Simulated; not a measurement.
A (100) slab of CsCaBr3 (Pm-3m (No. 221)), 4 planes, outer planes CsBr (top) and CaBr2 (bottom), with 10 atoms (Cs2Ca2Br6) in a surface cell of A = 31.786 Å², as cut from the bulk:

```xyz
10
Lattice="5.6379 0.0000 0.0000 0.0000 5.6379 0.0000 0.0000 0.0000 23.4568" Properties=species:S:1:pos:R:3 pbc="T T T"
Ca    2.8189    2.8189    7.5000
Br    0.0000    2.8189    7.5000
Br    2.8189    0.0000    7.5000
Cs    0.0000    0.0000   10.3189
Br    2.8189    2.8189   10.3189
Ca    2.8189    2.8189   13.1379
Br    0.0000    2.8189   13.1379
Br    2.8189    0.0000   13.1379
Cs    0.0000    0.0000   15.9568
Br    2.8189    2.8189   15.9568
```

The calculation used an electronic-structure code, DFT PBEsol, scalar-relativistic, plane waves, PAW. Plane waves to 420 eV, a k mesh through Γ of 5×5×1 on the computed 10-atom cell and Gaussian smearing (0.05 eV); no spin polarisation. The cell repeats along c with a dipole correction in the vacuum.

Against the same 10 atoms in the bulk, the slab as cut lies 0.840 eV higher and the relaxed slab 0.704 eV higher.

(1) Work out the surface energy before and after relaxation.

(2) What is the ideal work of this cut, per area?

## Answers

(1) The slab has two faces, so γ = (E_slab − N·E_bulk)/(2A), the mean of both. As cut: 0.840/(2 × 31.786) = 0.0132 eV/Å², and 1 eV/Å² = 16.02 J/m², so γ = 0.21 J/m². Relaxed: 0.704/(2 × 31.786) = 0.0111 eV/Å² = 0.18 J/m². Relaxation recovers 16 % of the cost of cutting.

(2) Griffith's ideal work is 2γ: 0.42 J/m² if the new faces stay rigid, 0.35 J/m² if they relax. One thickness was run, 4 planes, so γ can still shift with it.

Wall-clock times, where recorded: PBEsol cell relaxation (5 atoms), 14 s on 2 threads of Arm Neoverse N1; PBEsol single point (2 runs, 5 to 10 atoms), 16 to 38 s each on one thread (processor not recorded); PBEsol relaxation (10 atoms), 3.4 min on one thread (processor not recorded). This isn't a like-for-like benchmark. Some hosts were shared, and the program was a development build.
